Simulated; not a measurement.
Input and command of a calculation (plane waves; scalar-relativistic PAW potentials unless the input names others):

```yaml
crystal:
  lattice:
    - [3.1417666971, 0.0, 0.0]
    - [0.0, 3.1417666971, 0.0]
    - [0.0, 0.0, 3.1417666971]
  atoms:
    - { symbol: Al, position: [0.0, 0.0, 0.0] }
    - { symbol: Pd, position: [0.5, 0.5, 0.5] }
basis:
  ecutwfc: 420
kpoints:
  mp_grid: { grid: [14, 14, 14] }
hamiltonian:
  xc: pbe
scf:
  occupations: { method: gaussian, width: 0.1 }
  algorithm: density_mixing
output:
  forces: true
  eigenvalues: true
  stress: true
```

```bash
dft run input.yaml --threads 1 --pin off --max-ram 1331MiB --backend cpu --events-out ev --progress --plain --runs-dir out
```

Abridged log:
```
Basis set: ecut = 420 eV, 619 PW (Γ), exchange–correlation on 48×48×48 points (8 copies of the dense FFT grid, shifted against one another)
Bands: 15, of which v1, the nominal top of the filled ones, is band 11 counted from 1 (10 counted from 0)
Symmetry: 48 space group operations
k-points: 120 of 2744
SCF iter   1: F=—  HF=-7512.025897 eV  |F-HF|=—  |Δ(HF+E_count)|=         —  Δρ=1.79e-3  dr2=1.19e-3  ethr=1.77e-3  ⟨swp⟩=5.2  Hψ=9412  notcnv=0
SCF iter   2: F=—  HF=-7512.026186 eV  |F-HF|=—  |Δ(HF+E_count)|=   2.89e-4  Δρ=1.13e-3  dr2=5.49e-4  ethr=5.67e-6  ⟨swp⟩=1.4  Hψ=2920  notcnv=0
SCF iter   3: F=—  HF=-7512.026160 eV  |F-HF|=—  |Δ(HF+E_count)|=   2.70e-5  Δρ=2.45e-4  dr2=2.57e-5  ethr=2.61e-6  ⟨swp⟩=1.6  Hψ=2083  notcnv=0
SCF iter   4: F=—  HF=-7512.026109 eV  |F-HF|=—  |Δ(HF+E_count)|=   5.10e-5  Δρ=7.16e-5  dr2=3.11e-7  ethr=1.22e-7  ⟨swp⟩=2.3  Hψ=2321  notcnv=0
SCF iter   5: F=-7512.026109 eV  HF=-7512.026109 eV  |F-HF|=3.51e-8  |Δ(HF+E_count)|=   9.12e-7  Δρ=1.86e-5  dr2=4.83e-8  ethr=1.48e-9  ⟨swp⟩=2.0  Hψ=3002  notcnv=0
SCF iter   6: F=-7512.026109 eV  HF=-7512.026109 eV  |F-HF|=2.10e-10  |Δ(HF+E_count)|=   1.04e-8  Δρ=3.48e-6  dr2=8.36e-10  ethr=2.30e-10  ⟨swp⟩=2.4  Hψ=6151  notcnv=0
the search or the solves at the SCF's close seem to have found levels that the self-consistency loop had missed (the run counts 1). By its estimate they hold under 1e-12 electrons; where the run keeps them, the occupations were computed again with them
SCF 1 converged in 6 iterations: F = -7512.026109 eV  dr2 = 8.36e-10
SCF converged after 6 iterations
Free energy (F): -7512.026109 eV
Harris-Foulkes:  -7512.026109 eV  (|F-HF|=2.10e-10)
Internal energy: -7512.022211 eV  (E = F + TS)
E sigma→0 (E₀):  -7512.024160 eV
Entropy (-TS):   -0.003898 eV (-1.949 meV/atom)
Fermi energy:    14.068114 eV
--- Forces (eV/Å), atoms counted from 1 ---
  atom   1  Al     0.00000000     0.00000000     0.00000000
  atom   2  Pd     0.00000000     0.00000000     0.00000000
--- Stress (GPa, compression-positive) ---
       -8.398696       0.000000       0.000000
        0.000000      -8.398696       0.000000
        0.000000       0.000000      -8.398696
  P = ⅓ Tr σ = -8.3987 GPa (-83.987 kbar)
```

Apart from outputs and empty bands, the input differs from a reference run on usual settings in scf.algorithm: not typed → "density_mixing". The reference, at the same geometry (not necessarily relaxed), gave pressure -8.40 GPa, largest force 0.000 eV/Å, no gap on the mesh. This run converged in 6 SCF iterations (reference: 6) with an energy at zero smearing within 0.01 meV/atom of the reference's, pressure -8.40 GPa, largest force 0.000 eV/Å, no gap on the mesh.

Time and hardware: of two timed runs behind this (inputs of 2 atoms), the shorter took 8.4 s of wall time and the longer 9.7 s, on one thread (processor not recorded). Among them: PBE single point, 8.4 s. The program was a development build.
